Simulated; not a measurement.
The system is CrB2.

```
Cr B
1.0
     2.97000    0.00000    0.00000
    -1.48500    2.57210    0.00000
     0.00000    0.00000    3.07000
Cr B
1 2
Direct
  0.00000 0.00000 0.00000
  0.66667 0.33333 0.50000
  0.33333 0.66667 0.50000
```

```yaml
Program: an electronic-structure code
Task: relaxation of cell and atoms
Functional: RPBE
Dispersion: D3(BJ)
Potentials_or_basis: built-in PAW
Cutoff: "420 eV (not typed: the program's choice for these potentials)"
k_mesh: 10 × 10 × 9
Occupations: fermi-dirac, width 0.05 eV
Spin: collinear spin, ferromagnetic start
Starting_moments: "[3.0, 0.0, 0.0] μB"
```

At the start: volume 7.82 Å³/atom.

Question: How do energy, volume and symmetry change on relaxing?

Answer: It ends after 11 steps and the volume is 6.86 Å³/atom (-12.2 %); space group P6/mmm (No. 191, to 0.05 Å); moment 0.45 μB per cell.

Step by step:
```tsv
step	energy change (eV)	largest force (eV/Å)	volume (Å³)
1	0.0000	0.0000	23.45
2	-0.2129	0.0000	21.94
3	-0.2726	0.0000	20.51
4	-0.2781	0.0000	20.69
5	-0.2823	0.0000	20.65
6	-0.2827	0.0000	20.56
7	-0.2830	0.0000	20.58
8	-0.2830	0.0000	20.59
9	-0.2793	0.0000	20.59
10	-0.2793	0.0000	20.58
11	-0.2793	0.0000	20.58
```

Final structure:
```yaml
crystal:
  lattice:
    - [2.90287, 0.00000, 0.00000]
    - [-1.45144, 2.51396, 0.00000]
    - [0.00000, 0.00000, 2.82051]
  atoms:
    - { symbol: Cr, position: [0.00000, 0.00000, 0.00000] }
    - { symbol: B, position: [0.66667, 0.33333, 0.50000] }
    - { symbol: B, position: [0.33333, 0.66667, 0.50000] }
```

Caveat: the plane-wave basis is chosen anew once the cell has moved, so the energies of steps on either side of that aren't comparable; the pressure holds a Pulay correction of +0.3 GPa for the finite cutoff; the volume moved by -12 % from the deposited cell, more than functionals usually miss; a cell with one magnetic atom can't hold antiferromagnetic order, which such compounds often take; pairwise dispersion overbinds metals, which lowers pressure and volume; the PAW data sets come from PBE, with cores solved anew for the run's functional, which leaves a small shift of forces and pressure.

The RPBE+D3(BJ) cell relaxation behind this (3 atoms in its input) took 7.3 s of wall time on 2 threads of AMD EPYC 9R45 (Zen 5), with a peak memory of 0.46 GiB. Command: `dft run input.yaml --threads 2 --pin off --max-ram 5632MiB --backend cpu --events-out ev --progress --plain --runs-dir out`. The host was shared, and the program was a development build.
